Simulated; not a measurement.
**Cd on a Ga site in GaAs, calculated**

Level of theory: PBE, no spin polarisation, scalar-relativistic; plane waves to 420 eV (PAW set soft_2), k-mesh 3×3×3.

The relaxed host crystal (Kohn–Sham gap 0.16 eV on this mesh):

```cif
data_structure
_symmetry_space_group_name_H-M 'P 1'
_symmetry_Int_Tables_number 1
_cell_length_a 4.0630
_cell_length_b 4.0630
_cell_length_c 4.0630
_cell_angle_alpha 60.000
_cell_angle_beta 60.000
_cell_angle_gamma 60.000
_cell_volume 47.43
loop_
_atom_site_label
_atom_site_type_symbol
_atom_site_fract_x
_atom_site_fract_y
_atom_site_fract_z
_atom_site_occupancy
Ga1 Ga 0.00000 0.00000 0.00000 1
As1 As 0.25000 0.25000 0.25000 1
```

Supercell of 32 atoms, rows of the matrix [[1,1,-3],[1,1,1],[1,-3,1]] times the cell vectors; Cd on a Ga site at (0.000, 0.000, 0.000) in fractions of the cell above. Atoms are relaxed at the host's cell.

Distances from the Cd atom (Å), by shell of the perfect crystal:

```
shell  perfect crystal  relaxed, charge 0
 4 As             2.49               2.60
```

```csv
charge,gap of the cell on the mesh (eV)
0,0.00
```

The host's gap is narrow at this level, and the cell is left with a partly filled band, so the electrons or holes that the defect brings lie in a band of the host and aren't shown to be bound to it.

No formation energy is given, since the neutral cell holds a carrier in a band.

Relaxed cell at charge 0:

```
GaAs Cd_Ga charge 0
1.0
    -5.7460   -5.7460    5.7460
     5.7460    5.7460    5.7460
    -5.7460    5.7460   -5.7460
Cd Ga As
1 15 16
Direct
  0.2500 0.5000 0.2500
  0.5035 0.5000 0.0006
  0.2500 0.7535 0.0006
  0.7500 0.5000 0.7500
  0.4994 0.7494 0.7528
  0.2500 0.0000 0.7500
  0.0006 0.5000 0.5035
  0.7528 0.7494 0.4994
  0.4994 0.0028 0.4994
  0.2500 0.2506 0.5035
  0.0006 0.7535 0.2500
  0.7500 0.0000 0.2500
  0.5035 0.2506 0.2500
  0.9965 0.9972 0.9965
  0.7472 0.2465 0.9965
  0.9965 0.2465 0.7472
  0.9888 0.2388 0.9888
  0.2500 0.2494 0.7524
  0.9994 0.5000 0.7524
  0.5006 0.2529 0.5006
  0.2500 0.5000 0.5112
  0.0029 0.7506 0.5006
  0.7524 0.2494 0.2500
  0.5112 0.5000 0.2500
  0.2500 0.7612 0.2500
  0.9994 0.0024 0.2500
  0.7524 0.5000 0.9994
  0.5006 0.7506 0.0029
  0.2500 0.0024 0.9994
  0.7476 0.7471 0.7476
  0.4971 0.9976 0.7476
  0.7476 0.9976 0.4971
```

Caveats: the run had no spin, so the odd electron couldn't take a moment, and a state with one unpaired electron may lie lower; small supercell, so energies and levels can be off by tenths of an eV; the atoms kept the symmetry of the start, so a distorted state could lie lower.

Wall-clock times, where recorded: PBE cell relaxation (2 atoms), 2.5 s; PBE single point (32 atoms), 25 s; PBE relaxation (32 atoms), 70 s. They ran on 8 threads of Arm Neoverse V1. Launch command: `dft run input.yaml --threads 8 --pin off --max-ram 16384MiB --backend cpu --events-out ev --progress --plain --runs-dir out`. Each time covers all that its run computed. The machines were shared, and the program was a development build.
